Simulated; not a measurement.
Stress against strain in ZrIr$_{3}$

```
CELL_PARAMETERS angstrom
3.94000 0.00000 0.00000
0.00000 3.94000 0.00000
0.00000 0.00000 3.94000
ATOMIC_POSITIONS crystal
Zr 0.00000 0.00000 0.00000
Ir 0.00000 0.50000 0.50000
Ir 0.50000 0.00000 0.50000
Ir 0.50000 0.50000 0.00000
```

Atom numbers follow the list: Zr1, Ir2, Ir3, Ir4.

The cell comes from COD entry 1523584, which wasn't checked; take it as a given geometry.

Spin polarisation is left out, and whether a magnetic state lies lower isn't shown here.

No spin–orbit coupling, which matters for the heavy atoms here.

The calculation used DFT, LDA, all-electron LAPW, scalar-relativistic.

Sampling and basis: a Γ-centred 9×9×9 k mesh, Fermi–Dirac smearing of 0.03 eV, basis error target 1 meV/atom, no spin polarisation.

The strain is applied along the Cartesian axes of the cell as listed (the other components stay zero). Fractional coordinates are held (clamped ions).

σ is the change of stress from the unstrained cell, whose pressure is -6.70 GPa (positive in compression); in σ tension is positive, so slopes are stress–strain coefficients at that pressure. In a metal the k mesh adds noise.

Only quantities that a quadratic follows smoothly over the whole series are listed; rougher ones are left out.

```tsv
εzz	σzz (GPa)	σxx (GPa)
-0.0200	-9.06	-4.48
0.0000	0.00	0.00
0.0100	4.10	2.03
0.0200	7.94	3.92
```

**Question.** Fit the series and read off the stiffness at zero strain.

**Answer.** Least-squares fits y = p0 + p1 x + p2 x² to the rows give σzz (GPa): p1 = 425, p2 = -1400; σxx (GPa): p1 = 210, p2 = -700. So C11 = 425 GPa and C12 = 210 GPa, which gives B = (C11 + 2 C12)/3 = 282 GPa.

**Question.** One run, at εzz = -0.0100, is withheld. Predict its row.

**Answer.** The fits give -4.39, -2.17; the run gave -4.35, -2.18.

Cost: 5 timed runs behind this (inputs of 4 atoms) took 2.8 to 4.3 min of wall time each (median 4.2 min), on one thread of Arm Neoverse V1 or Arm Neoverse V2. Launch command: `dft run input.yaml --threads 1 --pin off --max-ram 4096MiB --backend cpu --events-out ev --progress --plain --runs-dir out`. The hosts were shared, so the times are rough. The program was a development build.
